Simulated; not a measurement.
# SnS2: a jump of Li

Level of theory: DFT PBE, scalar-relativistic, plane waves, PAW. Settings: 420 eV cutoff, 2×2×2 k-mesh, Gaussian smearing of 0.02 eV, no spin polarisation.

Host crystal, relaxed:

```yaml
crystal:
  lattice:
    - [3.70312, 0.00000, 0.00000]
    - [-1.85156, 3.20700, 0.00000]
    - [0.00000, 0.00000, 6.82768]
  atoms:
    - { symbol: Sn, position: [0.00000, 0.00000, 0.00000] }
    - { symbol: S, position: [0.33333, 0.66667, 0.21645] }
    - { symbol: S, position: [0.66667, 0.33333, 0.78355] }
```

In a supercell of 12 host sites, interstitial Li hops to an equivalent place, moving 3.53 Å between the relaxed ends. Climbing-image nudged elastic band at fixed cell with images 0 (start) to 6 (end), the path measured over all atoms, converged to 0.05 eV/Å; the order of the saddle wasn't checked, and the small cell leaves errors of about a tenth of an eV. At the top the atom squeezes straight between two others, where symmetry can hold a band on a ridge, so a bent path, such as one by way of a neighbouring hole, may have a much lower barrier.

Supercell rows in host cell vectors: 0 0 -1; 2 0 0; -2 -2 0. Li was set at (0.000, 0.000, 0.500) of the host cell.

At the relaxed start Li has 1 S at 2.75 Å, 1 S at 2.76 Å, 1 S at 2.79 Å, 1 S at 2.83 Å, 1 S at 2.86 Å, 1 S at 2.88 Å.

A cell with an odd number of electrons and no spin polarisation is a metal by construction and may be lower with spin.

What barrier does the band give, and what surrounds the atom at the top?

0.13 eV at image 3, where Li has 2 S at 2.26 Å.

Cost: 1 run of about 6.5 core-minutes, on Arm Neoverse V1 (shared hosts).